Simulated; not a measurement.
## Equilibrium volume of Os by functional

```
Os
1.0
     2.73410    0.00000    0.00000
    -1.36705    2.36780    0.00000
     0.00000    0.00000    4.31970
Os
2
Cartesian
  0.0000 1.5785 1.0799
  1.3670 0.7893 3.2398
```

The cell comes from COD entry 9017843, which wasn't checked; take it as a given geometry.

Spin–orbit coupling is left out, though it moves levels of the heavy atoms by tenths of an eV or more.

All-electron LAPW, scalar-relativistic.

Sampling and basis: a Γ-centred 15×15×9 k mesh, Fermi–Dirac smearing of 0.05 eV, basis error target 0.5 meV/atom, no spin polarisation.

With PBE, a Birch–Murnaghan fit over five volumes gives V0 = 14.27 Å³/atom, B0 = 397.2 GPa and B0′ = 4.76. At the listed cell (13.98 Å³/atom) the functionals give these pressures:

```
functional  P (GPa)
       PBE     8.64
       LDA    -8.80
    PBEsol    -2.83
    r²SCAN     0.93
```

Question: Taking the stiffness at this cell, B = B0 + B0′P = 438.3 GPa, to hold for all functionals, estimate each one's zero-pressure volume for this shape.

Answer: Murnaghan's form from the cell, V0 = V (1 − B0′P/B)^(−1/B0′), gives LDA 13.72, PBEsol 13.89, r²SCAN 14.01 Å³/atom, against 14.27 for PBE; in length, LDA -1.3 %, PBEsol -0.9 %, r²SCAN -0.6 % from PBE. Each functional's own stiffness differs, by 20 to 30 % at times, and the shifts of volume are uncertain by as much.

Question: A second PBEsol run at V/V(cell) = 0.96 gives 16.00 GPa. Use both PBEsol points to improve its estimate.

Answer: The mean modulus over that step is −ΔP/Δln V = 461 GPa. A Murnaghan curve with the same B0′ through both points has B0 = 431 GPa and V0 = 13.89 Å³/atom, which confirms the first estimate of 13.89.

Run times: 17 timed runs behind this (inputs of 2 atoms) needed 53 to 77 s of wall time each (median 66 s), on one thread of Arm Neoverse V2 (where recorded). Launch command of the longest: `dft run input.yaml --threads 1 --pin off --max-ram 3072MiB --backend cpu --events-out ev --progress --plain --runs-dir out`. Some hosts were shared, so the times are rough. The program was a development build.
